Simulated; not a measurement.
# Zn: what the functional changes

Aim: hold the geometry of Zn and change the functional (LDA, PBEsol, r²SCAN), with LAPW and PAW, to see how pressure and electronic structure move. Some runs scale the volume too.

Program: an electronic-structure code. Level of theory: DFT, scalar-relativistic, functionals as named in each step. These are calculated values, not measurements.

## Step 1: Starting point

The structure is hexagonal, space group P6_3/mmc (No. 194). Conventional cell: a = 2.665 Å, b = 2.665 Å, c = 4.947 Å, α = 90.00°, β = 90.00°, γ = 120.00°. Zn (site symmetry -6m2) is surrounded by 12 Zn at 2.66 to 2.91 Å.

Structure file:

```cif
data_structure
_symmetry_space_group_name_H-M 'P 1'
_symmetry_Int_Tables_number 1
_cell_length_a 2.6648
_cell_length_b 2.6648
_cell_length_c 4.9467
_cell_angle_alpha 90.000
_cell_angle_beta 90.000
_cell_angle_gamma 120.000
_cell_volume 30.42
loop_
_atom_site_label
_atom_site_type_symbol
_atom_site_fract_x
_atom_site_fract_y
_atom_site_fract_z
_atom_site_occupancy
Zn1 Zn 0.33333 0.66667 0.25000 1
Zn2 Zn 0.66667 0.33333 0.75000 1
```

Atoms are numbered in the order of the input: Zn1, Zn2.

## Step 2: LDA, LAPW

Contents of input.yaml:

```yaml
crystal:
  lattice:
    - [2.6647980532, 0.0, 0.0]
    - [-1.3323990266, 2.30778281, 0.0]
    - [0.0, 0.0, 4.9467]
  atoms:
    - { symbol: Zn, position: [0.3333333333, 0.6666666667, 0.25] }
    - { symbol: Zn, position: [0.6666666667, 0.3333333333, 0.75] }
kpoints:
  mp_grid: { grid: [16, 16, 8] }
  band_path:
    path:
      - [0.0, 0.0, 0.0]
      - [0.5, 0.0, 0.0]
      - [0.3333333333, 0.3333333333, 0.0]
      - [0.0, 0.0, 0.0]
      - [0.0, 0.0, 0.5]
      - [0.5, 0.0, 0.5]
      - [0.3333333333, 0.3333333333, 0.5]
      - [0.0, 0.0, 0.5]
      - [0.5, 0.0, 0.5]
    npoints: 5
scf:
  occupations: { method: fermi_dirac, width: 0.03 }
hamiltonian:
  xc: lda
  pseudopotentials: { kind: all_electron, lapw: { basis_error: 0.00025 } }
output:
  forces: true
  stress: true
  eigenvalues: true
```

Run with:

```console
$ dft run input.yaml --threads 1 --pin off --max-ram 2048MiB --backend cpu --events-out ev --progress --plain --runs-dir out
```

Standard output, cut to the lines that bear on the results:

```text
LAPW: plane waves up to 8.992 Å⁻¹, error target 2.5e-4 eV per atom; small_component_spin mean_spin; Zn in spheres of 1.332 Å, 20 of its electrons in bands, Dirac shells []
[...]
Pseudopotentials: kind: all_electron
Pseudopotential: Zn, LAPW, valence charge 20, Koelling and Harmon's equation, gaussian nucleus
Functional definition: SPW92
[...]
Crystal: 2 atoms, lattice volume = 30.421 Å³
Basis set: ecut = 308.0731182951529 eV, 375 PW (Γ), exchange–correlation at level 2
Bands: 24, of which v1, the nominal top of the filled ones, is band 20 counted from 1 (19 counted from 0)
Symmetry: 24 space group operations
Space group: P63/mmc (ITA 194), of the structure as read, at distance tolerance 3.1e-5 Å
k-points: 150 of 2048
[...]
SCF iter   1: F=—  HF=-97600.905219 eV  |F-HF|=—  |Δ(HF+E_count)|=         —  Δρ=1.92e-2  dr2=6.61e-2  ethr=1.65e-4  ⟨swp⟩=3.0  Hψ=24134  notcnv=0
[...]
SCF iter   7: F=-97600.634634 eV  HF=-97600.634634 eV  |F-HF|=1.75e-10  |Δ(HF+E_count)|=   6.19e-8  Δρ=3.55e-7  dr2=1.82e-11  ethr=8.45e-12  ⟨swp⟩=3.0  Hψ=12162  notcnv=0
[...]
NSCF: frozen V_eff on 41 k-points
SCF converged after 7 iterations
Free energy (F): -97600.634634 eV
[...]
E sigma→0 (E₀):  -97600.634308 eV
Entropy (-TS):   -0.000652 eV (-0.326 meV/atom)
Fermi energy:    13.527995 eV
[...]
--- Forces (eV/Å), atoms counted from 1 ---
  atom   1  Zn     0.00000000     0.00000000     0.00000000
  atom   2  Zn    -0.00000000    -0.00000000     0.00000000
[...]
--- Stress (GPa, compression-positive) ---
       -9.714473       0.000000       0.000000
       -0.000000      -9.714473       0.000000
        0.000000       0.000000      -7.553146
  P = ⅓ Tr σ = -8.9940 GPa (-89.940 kbar)
--- Band table (eV; the first three rows and the last of 150) ---
  k-point 0: bands = ["-112.2265", "-112.2256", "-66.8574", "-66.8449", "-66.8302", "-66.8302", "-66.8288", "-66.8288", "3.0728", "4.8462", "5.5457", "5.7755", "5.7755", "5.8255", "5.8255", "6.1579", "6.1579", "6.3685", "6.3685", "9.8914", "10.3870", "26.9419", "30.6234", "30.6799"]
[...]
```

Wall time 37 s (1 thread of AMD EPYC 7R13 (Zen 3), shared host).

Result: pressure -8.99 GPa; no gap.

## Step 3: LDA, PAW

input.yaml: that of step 2 with these lines changed.

```diff
@@ -26,3 +26,3 @@
   xc: lda
-  pseudopotentials: { kind: all_electron, lapw: { basis_error: 0.00025 } }
+  pseudopotentials: { kind: paw }
 output:
@@ -31 +31,2 @@
   eigenvalues: true
+  efg: { contact_densities: true }
```

Run with:

```console
$ dft run input.yaml --threads 1 --pin off --max-ram 2048MiB --backend cpu --events-out ev --progress --plain --runs-dir out
```

Standard output, cut to the lines that bear on the results:

```text
[...]
Pseudopotentials: kind: paw
Pseudopotential: Zn, paw, valence charge 12, recommended cutoff 420 eV (normal)
Functional definition: SPW92
[...]
Crystal: 2 atoms, lattice volume = 30.421 Å³
Basis set: ecut = 420 eV, 611 PW (Γ)
Bands: 16, of which v1, the nominal top of the filled ones, is band 12 counted from 1 (11 counted from 0)
Symmetry: 24 space group operations
Space group: P63/mmc (ITA 194), of the structure as read, at distance tolerance 3.1e-5 Å
k-points: 150 of 2048
[...]
SCF iter   1: F=—  HF=-6492.424610 eV  |F-HF|=—  |Δ(HF+E_count)|=         —  Δρ=5.43e-3  dr2=3.16e-3  ethr=1.77e-3  ⟨swp⟩=5.2  Hψ=11901  notcnv=0
[...]
SCF iter   6: F=-6492.423908 eV  HF=-6492.423908 eV  |F-HF|=1.33e-8  |Δ(HF+E_count)|=   1.98e-7  Δρ=1.07e-5  dr2=1.86e-8  ethr=4.17e-10  ⟨swp⟩=4.9  Hψ=9746  notcnv=0
[...]
NSCF: frozen V_eff on 41 k-points
SCF converged after 6 iterations
[...]
--- Forces (eV/Å), atoms counted from 1 ---
  atom   1  Zn    -0.00000000     0.00000000     0.00000000
  atom   2  Zn    -0.00000000    -0.00000000     0.00000000
[...]
--- Stress (GPa, compression-positive) ---
       -9.719010       0.000000       0.000000
       -0.000000      -9.719010       0.000000
        0.000000       0.000000      -7.546613
  P = ⅓ Tr σ = -8.9949 GPa (-89.949 kbar)
--- PAW observables at the nuclei: V_zz in 10²¹ V/m², potentials from the cell's mean, atoms counted from 1 ---
  atom   1  Zn V_zz =    +3.775294   η = 0.0000   by run symmetry: allowed
            electrostatic potential = -3946.203643 V   contact ρ = 165755.407619 e/Å³
  atom   2  Zn V_zz =    +3.775294   η = 0.0000   by run symmetry: allowed
            electrostatic potential = -3946.203643 V   contact ρ = 165755.407619 e/Å³
--- Band table (eV; the first three rows and the last of 150) ---
  k-point 0: bands = ["0.2298", "1.9934", "2.6888", "2.9184", "2.9184", "2.9683", "2.9683", "3.2998", "3.2998", "3.5100", "3.5100", "7.0452", "7.5422", "24.0908", "27.7757", "27.8319"]
[...]
```

It took 5.3 s on 1 thread of AMD EPYC 7R13 (Zen 3), shared host.

This run gives: pressure -8.99 GPa; no gap; Vzz Zn1 3.78 (η = 0.00) (10²¹ V/m²).

## Step 4: LDA, LAPW, volume × 0.96

Contents of input.yaml:

```yaml
crystal:
  lattice:
    - [2.6287828538, 0.0, 0.0]
    - [-1.3143914269, 2.2765927324, 0.0]
    - [0.0, 0.0, 4.8798445072]
  atoms:
    - { symbol: Zn, position: [0.3333333333, 0.6666666667, 0.25] }
    - { symbol: Zn, position: [0.6666666667, 0.3333333333, 0.75] }
kpoints:
  mp_grid: { grid: [16, 16, 8] }
scf:
  occupations: { method: fermi_dirac, width: 0.03 }
hamiltonian:
  xc: lda
  pseudopotentials: { kind: all_electron, lapw: { basis_error: 0.00025 } }
output:
  forces: true
  stress: true
  eigenvalues: true
```

Run with:

```console
$ dft run input.yaml --threads 1 --pin off --max-ram 2048MiB --backend cpu --events-out ev --progress --plain --runs-dir out
```

Standard output, cut to the lines that bear on the results:

```text
LAPW: plane waves up to 9.138 Å⁻¹, error target 2.5e-4 eV per atom; small_component_spin mean_spin; Zn in spheres of 1.314 Å, 20 of its electrons in bands, Dirac shells []
[...]
Pseudopotentials: kind: all_electron
Pseudopotential: Zn, LAPW, valence charge 20, Koelling and Harmon's equation, gaussian nucleus
Functional definition: SPW92
[...]
Crystal: 2 atoms, lattice volume = 29.204 Å³
Basis set: ecut = 318.12469785452333 eV, 387 PW (Γ), exchange–correlation at level 2
Bands: 24, of which v1, the nominal top of the filled ones, is band 20 counted from 1 (19 counted from 0)
Symmetry: 24 space group operations
Space group: P63/mmc (ITA 194), of the structure as read, at distance tolerance 3.1e-5 Å
k-points: 150 of 2048
[...]
SCF iter   1: F=—  HF=-97600.988092 eV  |F-HF|=—  |Δ(HF+E_count)|=         —  Δρ=2.03e-2  dr2=6.94e-2  ethr=1.73e-4  ⟨swp⟩=3.0  Hψ=24118  notcnv=0
[...]
SCF iter   7: F=-97600.693800 eV  HF=-97600.693800 eV  |F-HF|=1.31e-10  |Δ(HF+E_count)|=   9.31e-8  Δρ=3.65e-7  dr2=1.86e-11  ethr=1.09e-11  ⟨swp⟩=3.0  Hψ=12159  notcnv=0
[...]
SCF converged after 7 iterations
Free energy (F): -97600.693800 eV
[...]
E sigma→0 (E₀):  -97600.693601 eV
Entropy (-TS):   -0.000398 eV (-0.199 meV/atom)
Fermi energy:    14.276797 eV
[...]
--- Forces (eV/Å), atoms counted from 1 ---
  atom   1  Zn     0.00000000     0.00000000     0.00000000
  atom   2  Zn    -0.00000000    -0.00000000     0.00000000
[...]
--- Stress (GPa, compression-positive) ---
       -6.818340       0.000000       0.000000
        0.000000      -6.818340       0.000000
        0.000000       0.000000      -5.712319
  P = ⅓ Tr σ = -6.4497 GPa (-64.497 kbar)
--- Band table (eV; the first three rows and the last of 150) ---
[... band rows left out ...]
[...]
```

Run time: 32 s. Hardware: 1 thread of AMD EPYC 7R13 (Zen 3), shared host.

In short: pressure -6.45 GPa; no gap.

## Step 5: LDA, PAW, volume × 0.96

input.yaml: that of step 4 with these lines changed.

```diff
@@ -14,3 +14,3 @@
   xc: lda
-  pseudopotentials: { kind: all_electron, lapw: { basis_error: 0.00025 } }
+  pseudopotentials: { kind: paw }
 output:
@@ -19 +19,6 @@
   eigenvalues: true
+  efg: { contact_densities: true }
+  write_density: true
+  write_potential: true
+  elf: true
+  volumetric_format: npy
```

Run with:

```console
$ dft run input.yaml --threads 1 --pin off --max-ram 2048MiB --backend cpu --events-out ev --progress --plain --runs-dir out
```

Standard output, cut to the lines that bear on the results:

```text
[...]
Pseudopotentials: kind: paw
Pseudopotential: Zn, paw, valence charge 12, recommended cutoff 420 eV (normal)
Functional definition: SPW92
[...]
Crystal: 2 atoms, lattice volume = 29.204 Å³
Basis set: ecut = 420 eV, 575 PW (Γ)
Bands: 16, of which v1, the nominal top of the filled ones, is band 12 counted from 1 (11 counted from 0)
Symmetry: 24 space group operations
Space group: P63/mmc (ITA 194), of the structure as read, at distance tolerance 3.1e-5 Å
k-points: 150 of 2048
[...]
SCF iter   1: F=—  HF=-6492.483668 eV  |F-HF|=—  |Δ(HF+E_count)|=         —  Δρ=5.77e-3  dr2=3.46e-3  ethr=1.77e-3  ⟨swp⟩=5.2  Hψ=11859  notcnv=0
[...]
SCF iter   6: F=-6492.483065 eV  HF=-6492.483065 eV  |F-HF|=7.74e-10  |Δ(HF+E_count)|=   1.05e-8  Δρ=2.38e-6  dr2=5.89e-10  ethr=3.00e-10  ⟨swp⟩=6.0  Hψ=14242  notcnv=0
[...]
SCF converged after 6 iterations
Free energy (F): -6492.483065 eV
[...]
--- Forces (eV/Å), atoms counted from 1 ---
  atom   1  Zn    -0.00000000     0.00000000     0.00000000
  atom   2  Zn    -0.00000000    -0.00000000     0.00000000
[...]
--- Stress (GPa, compression-positive) ---
       -6.819062       0.000000       0.000000
        0.000000      -6.819062       0.000000
        0.000000       0.000000      -5.709649
  P = ⅓ Tr σ = -6.4493 GPa (-64.493 kbar)
--- PAW observables at the nuclei: V_zz in 10²¹ V/m², potentials from the cell's mean, atoms counted from 1 ---
  atom   1  Zn V_zz =    +4.013471   η = 0.0000   by run symmetry: allowed
            electrostatic potential = -3946.867152 V   contact ρ = 165755.481518 e/Å³
  atom   2  Zn V_zz =    +4.013471   η = 0.0000   by run symmetry: allowed
            electrostatic potential = -3946.867152 V   contact ρ = 165755.481518 e/Å³
--- Band table (eV; the first three rows and the last of 150) ---
  k-point 0: bands = ["0.5235", "2.4254", "3.1862", "3.4344", "3.4344", "3.4887", "3.4887", "3.8466", "3.8466", "4.0734", "4.0734", "7.4594", "8.1995", "25.0786", "28.8080", "28.9911"]
[...]
```

Run time: 3.7 s. Hardware: 1 thread of AMD EPYC 7R13 (Zen 3), shared host.

This run gives: pressure -6.45 GPa; no gap; Vzz Zn1 4.01 (η = 0.00) (10²¹ V/m²).

## Step 6: PBEsol, LAPW

Contents of input.yaml:

```yaml
crystal:
  lattice:
    - [2.6647980532, 0.0, 0.0]
    - [-1.3323990266, 2.30778281, 0.0]
    - [0.0, 0.0, 4.9467]
  atoms:
    - { symbol: Zn, position: [0.3333333333, 0.6666666667, 0.25] }
    - { symbol: Zn, position: [0.6666666667, 0.3333333333, 0.75] }
kpoints:
  mp_grid: { grid: [16, 16, 8] }
  band_path:
    path:
      - [0.0, 0.0, 0.0]
      - [0.5, 0.0, 0.0]
      - [0.3333333333, 0.3333333333, 0.0]
      - [0.0, 0.0, 0.0]
      - [0.0, 0.0, 0.5]
      - [0.5, 0.0, 0.5]
      - [0.3333333333, 0.3333333333, 0.5]
      - [0.0, 0.0, 0.5]
      - [0.5, 0.0, 0.5]
    npoints: 5
scf:
  occupations: { method: fermi_dirac, width: 0.03 }
hamiltonian:
  xc: pbesol
  pseudopotentials: { kind: all_electron, lapw: { basis_error: 0.00025 } }
output:
  forces: true
  stress: true
  eigenvalues: true
```

Run with:

```console
$ dft run input.yaml --threads 1 --pin off --max-ram 2048MiB --backend cpu --events-out ev --progress --plain --runs-dir out
```

Standard output, cut to the lines that bear on the results:

```text
LAPW: plane waves up to 8.987 Å⁻¹, error target 2.5e-4 eV per atom; small_component_spin mean_spin; Zn in spheres of 1.332 Å, 20 of its electrons in bands, Dirac shells []
[...]
Pseudopotentials: kind: all_electron
Pseudopotential: Zn, LAPW, valence charge 20, Koelling and Harmon's equation, gaussian nucleus
Functional definition: PBEsol
[...]
Crystal: 2 atoms, lattice volume = 30.421 Å³
Basis set: ecut = 307.7188679033055 eV, 375 PW (Γ), exchange–correlation at level 2
Bands: 24, of which v1, the nominal top of the filled ones, is band 20 counted from 1 (19 counted from 0)
Symmetry: 24 space group operations
Space group: P63/mmc (ITA 194), of the structure as read, at distance tolerance 3.1e-5 Å
k-points: 150 of 2048
[...]
SCF iter   1: F=—  HF=-97670.064810 eV  |F-HF|=—  |Δ(HF+E_count)|=         —  Δρ=2.00e-2  dr2=7.24e-2  ethr=1.80e-4  ⟨swp⟩=3.0  Hψ=24048  notcnv=0
[...]
SCF iter   7: F=-97669.803113 eV  HF=-97669.803113 eV  |F-HF|=2.04e-10  |Δ(HF+E_count)|=   3.69e-8  Δρ=2.83e-7  dr2=1.23e-11  ethr=5.52e-12  ⟨swp⟩=3.0  Hψ=12172  notcnv=0
[...]
NSCF: frozen V_eff on 41 k-points
SCF converged after 7 iterations
Free energy (F): -97669.803113 eV
[...]
E sigma→0 (E₀):  -97669.802878 eV
Entropy (-TS):   -0.000468 eV (-0.234 meV/atom)
Fermi energy:    13.764136 eV
[...]
--- Forces (eV/Å), atoms counted from 1 ---
  atom   1  Zn    -0.00000000     0.00000000     0.00000000
  atom   2  Zn    -0.00000000    -0.00000000     0.00000000
[...]
--- Stress (GPa, compression-positive) ---
       -5.677352       0.000000       0.000000
        0.000000      -5.677352       0.000000
        0.000000       0.000000      -5.114123
  P = ⅓ Tr σ = -5.4896 GPa (-54.896 kbar)
--- Band table (eV; the first three rows and the last of 150) ---
[... band rows left out ...]
[...]
```

It took 31 s on 1 thread of AMD EPYC 7R13 (Zen 3), shared host.

Read from it: pressure -5.49 GPa; no gap.

## Step 7: PBEsol, PAW

input.yaml: that of step 6 with these lines changed.

```diff
@@ -26,3 +26,3 @@
   xc: pbesol
-  pseudopotentials: { kind: all_electron, lapw: { basis_error: 0.00025 } }
+  pseudopotentials: { kind: paw }
 output:
@@ -31 +31,2 @@
   eigenvalues: true
+  efg: { contact_densities: true }
```

Run with:

```console
$ dft run input.yaml --threads 1 --pin off --max-ram 2048MiB --backend cpu --events-out ev --progress --plain --runs-dir out
```

Standard output, cut to the lines that bear on the results:

```text
[...]
Pseudopotentials: kind: paw
Pseudopotential: Zn, paw, valence charge 12, recommended cutoff 420 eV (normal)
Functional definition: PBEsol
[...]
Crystal: 2 atoms, lattice volume = 30.421 Å³
Basis set: ecut = 420 eV, 611 PW (Γ), exchange–correlation on 36×36×72 points (8 copies of the dense FFT grid, shifted against one another)
Bands: 16, of which v1, the nominal top of the filled ones, is band 12 counted from 1 (11 counted from 0)
Symmetry: 24 space group operations
Space group: P63/mmc (ITA 194), of the structure as read, at distance tolerance 3.1e-5 Å
k-points: 150 of 2048
[...]
SCF iter   1: F=—  HF=-6561.786903 eV  |F-HF|=—  |Δ(HF+E_count)|=         —  Δρ=4.74e-3  dr2=3.93e-3  ethr=1.77e-3  ⟨swp⟩=5.3  Hψ=11942  notcnv=0
[...]
--- Forces (eV/Å), atoms counted from 1 ---
  atom   1  Zn    -0.00000000     0.00000000     0.00000000
  atom   2  Zn    -0.00000000    -0.00000000     0.00000000
[...]
--- Stress (GPa, compression-positive) ---
       -5.700564       0.000000       0.000000
        0.000000      -5.700564       0.000000
        0.000000       0.000000      -5.109283
  P = ⅓ Tr σ = -5.5035 GPa (-55.035 kbar)
--- PAW observables at the nuclei: V_zz in 10²¹ V/m², potentials from the cell's mean, atoms counted from 1 ---
  atom   1  Zn V_zz =    +3.741257   η = 0.0000   by run symmetry: allowed
            electrostatic potential = -3946.159006 V   contact ρ = 166280.551047 e/Å³
  atom   2  Zn V_zz =    +3.741257   η = 0.0000   by run symmetry: allowed
            electrostatic potential = -3946.159006 V   contact ρ = 166280.551047 e/Å³
--- Band table (eV; the first three rows and the last of 150) ---
  k-point 0: bands = ["0.4530", "2.2944", "3.0052", "3.2362", "3.2362", "3.2866", "3.2866", "3.6177", "3.6177", "3.8275", "3.8275", "7.2166", "7.8392", "24.3843", "27.9455", "28.1811"]
[...]
```

It took 5.2 s on 1 thread of AMD EPYC 7R13 (Zen 3), shared host.

In short: pressure -5.50 GPa; no gap; Vzz Zn1 3.74 (η = 0.00) (10²¹ V/m²).

## Step 8: PBEsol, LAPW, volume × 1.04

Contents of input.yaml:

```yaml
crystal:
  lattice:
    - [2.6998652069, 0.0, 0.0]
    - [-1.3499326034, 2.3381518559, 0.0]
    - [0.0, 0.0, 5.0117956229]
  atoms:
    - { symbol: Zn, position: [0.3333333333, 0.6666666667, 0.25] }
    - { symbol: Zn, position: [0.6666666667, 0.3333333333, 0.75] }
kpoints:
  mp_grid: { grid: [16, 16, 8] }
scf:
  occupations: { method: fermi_dirac, width: 0.03 }
hamiltonian:
  xc: pbesol
  pseudopotentials: { kind: all_electron, lapw: { basis_error: 0.00025 } }
output:
  forces: true
  stress: true
  eigenvalues: true
```

Run with:

```console
$ dft run input.yaml --threads 1 --pin off --max-ram 2048MiB --backend cpu --events-out ev --progress --plain --runs-dir out
```

Standard output, cut to the lines that bear on the results:

```text
LAPW: plane waves up to 8.849 Å⁻¹, error target 2.5e-4 eV per atom; small_component_spin mean_spin; Zn in spheres of 1.350 Å, 20 of its electrons in bands, Dirac shells []
[...]
Pseudopotentials: kind: all_electron
Pseudopotential: Zn, LAPW, valence charge 20, Koelling and Harmon's equation, gaussian nucleus
Functional definition: PBEsol
[...]
Crystal: 2 atoms, lattice volume = 31.638 Å³
Basis set: ecut = 298.3451048281843 eV, 375 PW (Γ), exchange–correlation at level 2
Bands: 24, of which v1, the nominal top of the filled ones, is band 20 counted from 1 (19 counted from 0)
Symmetry: 24 space group operations
Space group: P63/mmc (ITA 194), of the structure as read, at distance tolerance 3.2e-5 Å
k-points: 150 of 2048
[...]
SCF iter   1: F=—  HF=-97669.992023 eV  |F-HF|=—  |Δ(HF+E_count)|=         —  Δρ=1.89e-2  dr2=6.93e-2  ethr=1.73e-4  ⟨swp⟩=3.0  Hψ=24017  notcnv=0
[...]
SCF iter   7: F=-97669.752704 eV  HF=-97669.752704 eV  |F-HF|=1.75e-10  |Δ(HF+E_count)|=   2.01e-8  Δρ=2.69e-7  dr2=1.30e-11  ethr=3.83e-12  ⟨swp⟩=3.0  Hψ=12177  notcnv=0
[...]
SCF converged after 7 iterations
Free energy (F): -97669.752704 eV
[...]
E sigma→0 (E₀):  -97669.752352 eV
Entropy (-TS):   -0.000703 eV (-0.352 meV/atom)
Fermi energy:    13.066374 eV
[...]
--- Forces (eV/Å), atoms counted from 1 ---
  atom   1  Zn     0.00000000     0.00000000    -0.00000000
  atom   2  Zn     0.00000000     0.00000000     0.00000000
[...]
--- Stress (GPa, compression-positive) ---
       -8.162888       0.000000      -0.000000
       -0.000000      -8.162888      -0.000000
       -0.000000      -0.000000      -6.696859
  P = ⅓ Tr σ = -7.6742 GPa (-76.742 kbar)
--- Band table (eV; the first three rows and the last of 150) ---
[... band rows left out ...]
[...]
```

Run time: 27 s. Hardware: 1 thread of AMD EPYC 7R13 (Zen 3), shared host.

Result: pressure -7.67 GPa; no gap.

## Step 9: PBEsol, PAW, volume × 1.04

input.yaml: that of step 8 with these lines changed.

```diff
@@ -14,3 +14,3 @@
   xc: pbesol
-  pseudopotentials: { kind: all_electron, lapw: { basis_error: 0.00025 } }
+  pseudopotentials: { kind: paw }
 output:
@@ -19 +19,2 @@
   eigenvalues: true
+  efg: { contact_densities: true }
```

Run with:

```console
$ dft run input.yaml --threads 1 --pin off --max-ram 2048MiB --backend cpu --events-out ev --progress --plain --runs-dir out
```

Standard output, cut to the lines that bear on the results:

```text
[...]
Pseudopotentials: kind: paw
Pseudopotential: Zn, paw, valence charge 12, recommended cutoff 420 eV (normal)
Functional definition: PBEsol
[...]
Crystal: 2 atoms, lattice volume = 31.638 Å³
Basis set: ecut = 420 eV, 647 PW (Γ), exchange–correlation on 40×40×72 points (8 copies of the dense FFT grid, shifted against one another)
Bands: 16, of which v1, the nominal top of the filled ones, is band 12 counted from 1 (11 counted from 0)
Symmetry: 24 space group operations
Space group: P63/mmc (ITA 194), of the structure as read, at distance tolerance 3.2e-5 Å
k-points: 150 of 2048
[...]
SCF iter   1: F=—  HF=-6561.736486 eV  |F-HF|=—  |Δ(HF+E_count)|=         —  Δρ=4.15e-3  dr2=3.21e-3  ethr=1.77e-3  ⟨swp⟩=5.2  Hψ=11956  notcnv=0
[...]
--- Forces (eV/Å), atoms counted from 1 ---
  atom   1  Zn    -0.00000000     0.00000000    -0.00000000
  atom   2  Zn     0.00000000    -0.00000000     0.00000000
[...]
--- Stress (GPa, compression-positive) ---
       -8.181939      -0.000000      -0.000000
       -0.000000      -8.181939      -0.000000
       -0.000000      -0.000000      -6.683546
  P = ⅓ Tr σ = -7.6825 GPa (-76.825 kbar)
--- PAW observables at the nuclei: V_zz in 10²¹ V/m², potentials from the cell's mean, atoms counted from 1 ---
  atom   1  Zn V_zz =    +3.507100   η = 0.0000   by run symmetry: allowed
            electrostatic potential = -3945.546417 V   contact ρ = 166280.527451 e/Å³
  atom   2  Zn V_zz =    +3.507100   η = 0.0000   by run symmetry: allowed
            electrostatic potential = -3945.546417 V   contact ρ = 166280.527451 e/Å³
--- Band table (eV; the first three rows and the last of 150) ---
  k-point 0: bands = ["0.1842", "1.8914", "2.5419", "2.7562", "2.7562", "2.8026", "2.8026", "3.1101", "3.1101", "3.3050", "3.3050", "6.8342", "7.2347", "23.4664", "26.9833", "27.1031"]
[...]
```

Wall time 4.2 s (1 thread of AMD EPYC 7R13 (Zen 3), shared host).

In short: pressure -7.68 GPa; no gap; Vzz Zn1 3.51 (η = 0.00) (10²¹ V/m²).

(Part 1 of 2 ends here.)
